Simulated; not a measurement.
# Mg: the effect of target pressure

Mg:

```
Mg
1.0
     3.20930    0.00000    0.00000
    -1.60465    2.77934    0.00000
     0.00000    0.00000    5.21030
Mg
2
Direct
  0.66667 0.33333 0.75000
  0.33333 0.66667 0.25000
```

Alike in all runs:

```yaml
Program: an electronic-structure code
Task: relaxation of cell and atoms
Functional: PBEsol
Potentials_or_basis: built-in PAW
Cutoff: "420 eV (not typed: the program's choice for these potentials)"
k_mesh: 10 × 10 × 5
Occupations: fermi-dirac, width 0.05 eV
Spin: no spin polarisation
```

Each run relaxes the cell or the atoms first.

```csv
target pressure,relaxed volume (Å³/atom)
0 GPa,22.57
2 GPa,21.49
5 GPa,?
10 GPa,18.72
20 GPa,16.71
30 GPa,15.37
```

Q: What does the run with target pressure 5 GPa give?

A: Relaxed volume 20.25 Å³/atom.

Worked out: In Murnaghan's law V^(-B') rises as a straight line in P. The other rows fit best with B' = 3.3, V0 = 22.55 Å³/atom and B0 = 39 GPa, which gives 20.26 Å³/atom at 5 GPa, against the run's 20.25.

Caveats: the plane-wave basis is chosen anew once the cell has moved, so the energies of steps on either side of that aren't comparable; the PAW data sets come from PBE, with cores solved anew for the run's functional, which leaves a small shift of forces and pressure; the volume moved by over 15 % (some runs).

Time and hardware: 6 timed runs behind this (PBEsol cell relaxation; inputs of 2 atoms) took 5.5 to 8.8 s of wall time each (median 7.4 s), on 2 threads of AMD EPYC 7R43 (Zen 3). Launch command: `dft run input.yaml --threads 2 --pin off --max-ram 5632MiB --backend cpu --events-out ev --progress --plain --runs-dir out`. The hosts were shared, and the program was a development build.
